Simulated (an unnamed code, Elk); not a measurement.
## Density of states of MnO

```
Mn O
1.0
     0.00000    2.22200    2.22200
     2.22200    0.00000    2.22200
     2.22200    2.22200    0.00000
Mn O
1 1
Direct
  0.00000 0.00000 0.00000
  0.50000 0.50000 0.50000
```

The cell is COD entry 1514105, as deposited and not checked against the literature; nothing was relaxed.

Semilocal functionals without U often leave such compounds metallic or with too small a gap, and the real magnetic order may differ.

Runs of this kind can end on a higher state of the open shell or of the magnetic order, so this needn't be the ground state of the method.

Level of theory: Elk 11.2.3 with local patches, DFT, PBE, all-electron APW+lo, Dirac cores, scalar-relativistic bands.

Settings: a Γ-centred 11×11×11 k mesh, Fermi–Dirac smearing of 0.0272 eV, R·Kmax = 8 on the mean sphere radius, lmax = 10, spin-polarised from start moments Mn1 up, ending with a cell moment of 4.79 μB; the unnamed code's LAPW agrees with Elk's plain run of this crystal in finding no gap and within 0.2 μB a magnetic atom in the moment (where the two part, Elk's levels and gaps are left out).

States per eV and cell, averaged over 0.6 eV, from -8.4 to 6.4 eV, with energies (bin centres) from the Fermi level; empty bins are left out. The partial columns, the largest 3 alone, are parts inside the muffin-tin spheres by angular momentum, or the part between the spheres (interstitial), summed over atoms of an element and both spins.

```csv
E (eV),spin-up,spin-down,Mn d,O p,interstitial
-8.2,0.08,0.00,0.01,0.03,0.03
-7.6,0.51,0.01,0.06,0.21,0.19
-7.1,0.87,0.23,0.11,0.49,0.40
-6.5,0.62,0.96,0.16,0.75,0.55
-5.9,1.76,0.48,0.49,1.06,0.60
-5.3,0.97,0.78,0.29,0.92,0.47
-4.8,0.32,1.86,0.27,1.31,0.54
-4.2,0.07,0.74,0.08,0.51,0.19
-3.6,0.26,0.14,0.20,0.12,0.07
-3.0,0.96,0.00,0.79,0.06,0.10
-2.4,2.52,0.00,2.21,0.12,0.17
-1.9,2.29,0.00,1.92,0.19,0.14
-1.3,1.02,0.00,0.75,0.15,0.08
-0.7,0.85,0.04,0.60,0.20,0.07
-0.1,0.66,0.21,0.56,0.20,0.09
0.5,0.08,0.47,0.39,0.05,0.10
1.0,0.03,0.90,0.69,0.05,0.16
1.6,0.04,1.83,1.52,0.09,0.22
2.2,0.06,3.10,2.69,0.13,0.26
2.8,0.08,1.29,1.04,0.12,0.13
3.3,0.14,0.84,0.64,0.15,0.11
3.9,0.20,0.15,0.08,0.07,0.12
4.5,0.23,0.12,0.03,0.08,0.15
5.1,0.28,0.19,0.04,0.09,0.21
5.7,0.29,0.21,0.04,0.10,0.22
6.2,0.24,0.23,0.04,0.09,0.21
```

Task: Which of the resolved shells contributes most within 0.3 eV of the Fermi level?

Result: Mn d, with 66 % of all states there; O p follows with 21 %.

Task: Where is the centre of the filled Mn d states between -15 eV and the top of the filled states?

Result: -2.62 eV from the Fermi level.

Wall times with 2 atoms in the input: unnamed code, 41 s on one thread (processor not recorded). The unnamed code was a development build.
